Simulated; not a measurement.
TiTeSe, 3 atoms in the cell. The structure is trigonal, space group P3m1 (No. 156). Conventional cell: a = 3.685 Å, b = 3.685 Å, c = 6.635 Å, α = 90.00°, β = 90.00°, γ = 120.00°. Te (site symmetry 3m) is surrounded by 3 Ti at 2.79 Å. Se (site symmetry 3m) has 3 Ti at 2.54 Å as nearest neighbours. Around Ti (site symmetry 3m) lie 3 Se at 2.54 Å and 3 Te at 2.79 Å. The cell comes from a database or a generator and needn't be the stable form of this composition.

| Item | Value |
| --- | --- |
| Program | unnamed code |
| Task | band structure |
| Functional | PBEsol |
| Potentials or basis | built-in PAW |
| Cutoff | 420 eV (not typed: the program's choice for these potentials) |
| k mesh | 8 × 8 × 4 |
| Occupations | fermi-dirac, width 0.05 eV |
| Spin | no spin polarisation |
| Path | [["G", "M", "K", "G", "A", "L", "H", "A"], ["L", "M"], ["K", "H"]] |
| Points for each segment of the path | 14 |

Potentials or basis: built-in PAW.

Launch:

```sh
$ dft run input.yaml --threads 2 --pin off --max-ram 5632MiB --backend cpu --events-out ev --progress --plain --runs-dir out
```

Hardware: 2 threads of Arm Neoverse V1 (shared host).

Question: How long does it take, and how much memory?

Answer: Wall time 17 s on 2 threads of Arm Neoverse V1, with other jobs on the host, peak memory 0.43 GiB. Counts: scf iterations 7, plane waves 1535, k points 35, bands 29.
